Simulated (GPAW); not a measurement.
Crystal: TiNb.

```
CELL_PARAMETERS angstrom
1.64100 -2.31805 0.00000
1.64100 2.31805 0.00000
0.00000 0.00000 4.64595
ATOMIC_POSITIONS crystal
Nb 0.00000 0.00000 0.00000
Ti 0.50000 0.50000 0.50000
```

The cell comes from a database or a generator and needn't be the stable form of this composition.

```yaml
Program: GPAW 26.7.0
Task: relaxation of cell and atoms
Functional: PBEsol
Dispersion: D3(BJ)+ATM
Potentials_or_basis: PAW data sets generated in the run's folder for this functional
Cutoff: 600 eV
Basis: pw
k_mesh: 7 × 7 × 4
Occupations: fermi-dirac, width 0.05 eV
Spin: no spin polarisation
```

At the start: pressure -10.8 GPa; volume 17.67 Å³/atom.

Task: Where does the relaxation end?

Result: Over 12 steps the energy falls by 48.4 meV/atom and the volume is 16.29 Å³/atom (-7.8 %); space group Cmmm (No. 65, to 0.05 Å).

The path:
| step | energy change (eV) | largest force (eV/Å) | pressure (GPa) | volume (Å³) |
| --- | --- | --- | --- | --- |
| 1 | 0.0000 | 0.0000 | -10.82 | 35.35 |
| 2 | -0.0495 | 0.0000 | -7.72 | 34.45 |
| 3 | -0.0904 | 0.0000 | 0.40 | 32.50 |
| 4 | -0.0908 | 0.0000 | -0.01 | 32.58 |
| 5 | -0.0909 | 0.0000 | -0.09 | 32.60 |
| 6 | -0.0945 | 0.0000 | -1.45 | 32.88 |
| 7 | -0.0952 | 0.0000 | -1.13 | 32.81 |
| 8 | -0.0963 | 0.0000 | -0.06 | 32.60 |
| 9 | -0.0959 | 0.0000 | 0.37 | 32.49 |
| 10 | -0.0964 | 0.0000 | -0.01 | 32.58 |
| 11 | -0.0964 | 0.0000 | 0.00 | 32.58 |
| 12 | -0.0969 | 0.0000 | 0.04 | 32.57 |

Final structure:
```yaml
crystal:
  lattice:
    - [1.62536, -2.26834, 0.00000]
    - [1.62536, 2.26834, 0.00000]
    - [0.00000, 0.00000, 4.41763]
  atoms:
    - { symbol: Nb, position: [0.00000, 0.00000, 0.00000] }
    - { symbol: Ti, position: [0.50000, 0.50000, 0.50000] }
```

Caveat: the real-space grid changes only in steps as the cell moves; pairwise dispersion overbinds metals, which lowers pressure and volume.

The GPAW run behind this (2 atoms in its input) took 3.3 min of wall time on one thread of Arm Neoverse V2. The host was shared, so the time is rough.
